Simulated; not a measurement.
Working through a Berry-phase polarisation of TlBiTe2, space group R-3m

With the program's Python interface.

Notebook, run cell by cell (the value of a cell's last expression is shown):

**Cell 1**
```python
import dft as az
from ase import Atoms
import numpy as np
```

**Cell 2**
```python
atoms = Atoms(
    ["Tl", "Bi", "Te", "Te"],
    scaled_positions=[
        (0.0, 0.0, 0.0),
        (0.5, 0.5, 0.5),
        (0.75, 0.75, 0.75),
        (0.25, 0.25, 0.25),
    ],
    cell=[
        (2.263331, 1.306735, 7.705877),
        (-2.263331, 1.306735, 7.705877),
        (0.0, -2.613469, 7.705877),
    ],
    pbc=True,
)
structure = az.Crystal.from_ase(atoms)
```

**Cell 3**
```python
structure.resolved().tree()["lattice"]
```
Output:
```text
((2.263331, 1.306735, 7.705877), (-2.263331, 1.306735, 7.705877), (0.0, -2.613469, 7.705877))
```

**Cell 4**
```python
def polarisation(structure):
    return (
        structure.calculation()
        .functional(az.Functional.PBESOL)
        .kpoints(6)
        .occupations("fixed")
        .polarization()
        .run()
        .polarization()
    )
```

**Cell 5**
```python
vectors = np.array(structure.lattice.vectors)
shifted = structure.move(3, to=np.array(structure.sites[3].position) + 0.03 * np.linalg.inv(vectors)[0])
before, after = polarisation(structure), polarisation(shifted)
for label, p in (("as typed", before), ("shifted", after)):
    print(label, "reduced polarisation:", [round(axis.reduced, 4) for axis in p.axes], "modulo", p.modulus)
# take the change on the nearest branch, then turn it into a dipole per cell
change = np.array([b.reduced - a.reduced for a, b in zip(before.axes, after.axes)])
change -= before.modulus * np.round(change / before.modulus)
dipole = change @ vectors
print("dipole change (e A):", np.round(dipole, 4) + 0.0)
print("column of the Born charge of", structure.sites[3].symbol, "for a shift along x:", np.round(dipole / 0.03, 2) + 0.0)
```
Output:
```text
DeckWarning: basis.ecutwfc = 420 eV, auto-derived from the records' recommended cutoffs: set by Tl (normal level)
as typed reduced polarisation: [23.5, 23.5, 23.5] modulo 1
shifted reduced polarisation: [23.4608, 23.5389, 23.5] modulo 1
dipole change (e A): [-0.1767 -0.0004 -0.0026]
column of the Born charge of Te for a shift along x: [-5.89 -0.01 -0.09]
```

Notes:
- Of the deposited cell: the entry's cell lengths or inner coordinates differ somewhat from later room-temperature determinations.
- Spin-orbit coupling, which matters for elements this heavy, is left out.
- The structure is a deposited one; some such entries were measured under pressure or heat, so a shift against it needn't be the functional's error alone.
- Warnings are shown shortened and without file and line.
- Polarisation is defined up to a quantum, so only the change along a continuous path has meaning.
- Hardware and time: 4.9 min on 1 thread of Arm Neoverse V2, with other jobs on the host, peak memory 1.7 GiB.
